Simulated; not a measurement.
# SnS: the cost of one run

Method: DFT LDA, scalar-relativistic, plane waves, PAW.

3 further runs of the same task are left out: 3 set aside as unsound or not needed.

### 1 Starting point

It takes space group Fm-3m (No. 225, cubic). The conventional cell has a = 5.689 Å, b = 5.689 Å, c = 5.689 Å, α = 90.00°, β = 90.00°, γ = 90.00°. Sn (site symmetry m-3m) is surrounded by 6 S at 2.84 Å. S (site symmetry m-3m) is surrounded by 6 Sn at 2.84 Å.

As a file:

```xyz
2
Lattice="0.0000 2.8445 2.8445 2.8445 0.0000 2.8445 2.8445 2.8445 0.0000" Properties=species:S:1:pos:R:3 pbc="T T T"
Sn    2.8445    2.8445    2.8445
S     0.0000    0.0000    0.0000
```

This cell was relaxed beforehand with the same method: volume 23.02 Å³/atom, gap on the mesh 0.72 eV.

### 2 Relaxing at 4 GPa

At a set pressure the run lowers the enthalpy E + PV, so the energy alone may rise along the way.

Contents of input.yaml:

```yaml
crystal:
  lattice:
    - [0.0, 2.8445139851, 2.8445139851]
    - [2.8445139851, 0.0, 2.8445139851]
    - [2.8445139851, 2.8445139851, 0.0]
  atoms:
    - { symbol: Sn, position: [0.5, 0.5, 0.5] }
    - { symbol: S, position: [0.0, 0.0, 0.0] }
basis:
  ecutwfc: 420
kpoints:
  mp_grid: { grid: [8, 8, 8] }
hamiltonian:
  xc: lda
scf:
  occupations: { method: fixed }
output:
  forces: true
  stress: true
  eigenvalues: true
relax:
  adjacent_minimum: "off"
  f_tol: 0.001
  max_steps: 60
  cell: { stress_tol: 0.02, p_target: 4.0 }
```

The run is started by

```console
dft run input.yaml --threads 1 --pin off --max-ram 3072MiB --backend cpu --events-out ev --progress --plain --runs-dir out
```

**Question.** How long does this run take on 1 thread of AMD EPYC 9R45 (Zen 5), shared host, and how much memory does it need?

About 3 s, with a peak of 0.37 GiB.
